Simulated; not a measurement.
TaS2:

```
Ta S
1.0
     3.33852    0.00000    0.00000
    -1.66926    2.89124    0.00000
     0.00000    0.00000   12.55107
Ta S
2 4
Direct
  0.00000 0.00000 0.75000
  0.00000 0.00000 0.25000
  0.33333 0.66667 0.37347
  0.66667 0.33333 0.87347
  0.66667 0.33333 0.62653
  0.33333 0.66667 0.12653
```

The cell is a database's computed one.

| Item | Value |
| --- | --- |
| Program | unnamed code |
| Task | relaxation of cell and atoms |
| Functional | PBEsol |
| Dispersion | D3(BJ) |
| Potentials or basis | built-in PAW |
| Cutoff | 420 eV (not typed: the program's choice for these potentials) |
| k mesh | 9 × 9 × 3 |
| Occupations | fermi-dirac, width 0.05 eV |
| Spin | no spin polarisation |

At the start: volume 20.19 Å³/atom.

Question: Where does the relaxation end?

Answer: It ends after 8 steps and the volume is 17.23 Å³/atom (-14.7 %); space group P6_3/mmc (No. 194, to 0.05 Å).

Step by step:
| step | energy change (eV) | largest force (eV/Å) | volume (Å³) |
| --- | --- | --- | --- |
| 1 | 0.0000 | 0.0523 | 121.15 |
| 2 | -0.1225 | 0.1977 | 105.18 |
| 3 | -0.3257 | 0.1665 | 104.01 |
| 4 | -0.3291 | 0.2291 | 103.50 |
| 5 | -0.3364 | 0.0359 | 102.09 |
| 6 | -0.3398 | 0.0292 | 103.87 |
| 7 | -0.3404 | 0.0013 | 103.38 |
| 8 | -0.3390 | 0.0017 | 103.38 |

Final structure:
```
CELL_PARAMETERS angstrom
3.25817 0.00000 0.00000
-1.62908 2.82166 0.00000
0.00000 0.00000 11.24484
ATOMIC_POSITIONS crystal
Ta 0.00000 0.00000 0.75000
Ta 0.00000 0.00000 0.25000
S 0.33333 0.66667 0.38872
S 0.66667 0.33333 0.88872
S 0.66667 0.33333 0.61128
S 0.33333 0.66667 0.11128
```

Caveat: the plane-wave basis is chosen anew once the cell has moved, so the energies of steps on either side of that aren't comparable; the PAW data sets come from PBE, with cores solved anew for the run's functional, which leaves a small shift of forces and pressure.

The PBEsol+D3(BJ) cell relaxation behind this (6 atoms in its input) took 17 s of wall time on 2 threads of Arm Neoverse V1, with a peak memory of 0.43 GiB. Command: `dft run input.yaml --threads 2 --pin off --max-ram 5120MiB --backend cpu --events-out ev --progress --plain --runs-dir out`. The host was shared, and the program was a development build.
